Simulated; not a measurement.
Input for the program (plane-wave DFT), ScS:

```yaml
crystal:
  lattice:
    - [0.0, 2.583, 2.583]
    - [2.583, 0.0, 2.583]
    - [2.583, 2.583, 0.0]
  atoms:
    - { symbol: Sc, position: [0.5, 0.5, 0.5] }
    - { symbol: S, position: [0.0, 0.0, 0.0] }
basis:
  ecutwfc: 500
kpoints:
  mp_grid: { grid: [6, 6, 6] }
hamiltonian:
  xc: r2scan
scf:
  occupations: { method: methfessel_paxton, width: 0.17 }
output:
  forces: true
  stress: true
  eigenvalues: true
```

Command:

```bash
dft run input.yaml --threads 1 --pin off --max-ram 1331MiB --backend cpu --events-out ev --progress --plain --runs-dir out
```

Output, shortened (HF is the Harris–Foulkes energy, dr2 the density residual in eV):

```text
Pseudopotential: Sc, paw, valence charge 11, recommended cutoff 500 eV (meta_gga)
Pseudopotential: S, paw, valence charge 6, recommended cutoff 500 eV (meta_gga)
Crystal: 2 atoms, lattice volume = 34.467 Å³
Basis set: ecut = 500 eV, 893 PW (Γ), exchange–correlation on 108×108×108 points (64 copies of the dense FFT grid, shifted against one another)
Bands: 13, of which v1, the nominal top of the filled ones, is band 9 counted from 1 (8 counted from 0)
Symmetry: 48 space group operations
Space group: Fm-3m (ITA 225), of the structure as read, at distance tolerance 3.3e-5 Å
k-points: 16 of 216
PAW frozen core: Sc, regenerated for the run's functional (the file was generated under x = pbe(κ = 0.804, μ = 0.2195), c = pbe(β = 0.0667))
PAW frozen core: S, regenerated for the run's functional (the file was generated under x = pbe(κ = 0.804, μ = 0.2195), c = pbe(β = 0.0667))
Initial density: superposition of atomic densities, corrected by the library's trained network
SCF iter   1: HF=-3050.587301 eV  Δρ=9.36e-3  dr2=2.88e-2  dr2_τ=1.59e-2
automatic band count: the SCF goes on with 17 bands, as 13 were too few: the levels above may hold too much charge
SCF iter   2: HF=-3050.652189 eV  S|Δr|=    0.00e0  Δρ=3.57e-3  dr2=3.08e-3  dr2_τ=7.33e-4
SCF iter   3: HF=-3050.652006 eV  S|Δr|=    0.00e0  Δρ=1.95e-3  dr2=6.19e-4  dr2_τ=4.41e-5
SCF iter   4: HF=-3050.652351 eV  S|Δr|=    0.00e0  Δρ=4.99e-4  dr2=1.03e-4  dr2_τ=9.71e-6
SCF iter   5: HF=-3050.652320 eV  S|Δr|=    0.00e0  Δρ=1.22e-4  dr2=8.34e-6  dr2_τ=1.78e-7
SCF iter   6: HF=-3050.652320 eV  S|Δr|=    0.00e0  Δρ=1.11e-5  dr2=2.83e-8  dr2_τ=1.83e-9
SCF iter   7: F=-3050.652320 eV  HF=-3050.652320 eV  S|Δr|=    0.00e0  Δρ=1.53e-6  dr2=5.12e-10  dr2_τ=1.43e-10
SCF 1 converged in 7 iterations: F = -3050.652320 eV  dr2 = 5.12e-10
SCF converged after 7 iterations
Stability not checked: this state was not tested for a lower state beside it, because cold or Methfessel-Paxton smearing, or corrected tetrahedra, fill the levels in a way that the test cannot read (fill_not_monotonic; see scf.lower_state_search)
Free energy (F): -3050.652320 eV
E sigma→0 (E₀):  -3050.652225 eV
Entropy (-TS):   -0.000381 eV (-0.190 meV/atom)
Fermi energy:    12.743060 eV
--- Forces (eV/Å), atoms counted from 1 ---
  atom   1  Sc     0.00000000    -0.00000000    -0.00000000
  atom   2  S     -0.00000000     0.00000000    -0.00000000
--- Stress (GPa, compression-positive) ---
        2.722197      -0.000000       0.000000
       -0.000000       2.722197       0.000000
        0.000000      -0.000000       2.722197
  P = ⅓ Tr σ = 2.7222 GPa (27.222 kbar)
```

These settings were drawn at random to show what each does; none of the numbers is a converged property of the crystal.

Wall-clock times with 2 atoms in the input: PBE single point, 2.3 s; r2SCAN single point, 4.8 s. They ran on one thread (processor not recorded). This isn't a like-for-like benchmark. The program was a development build.
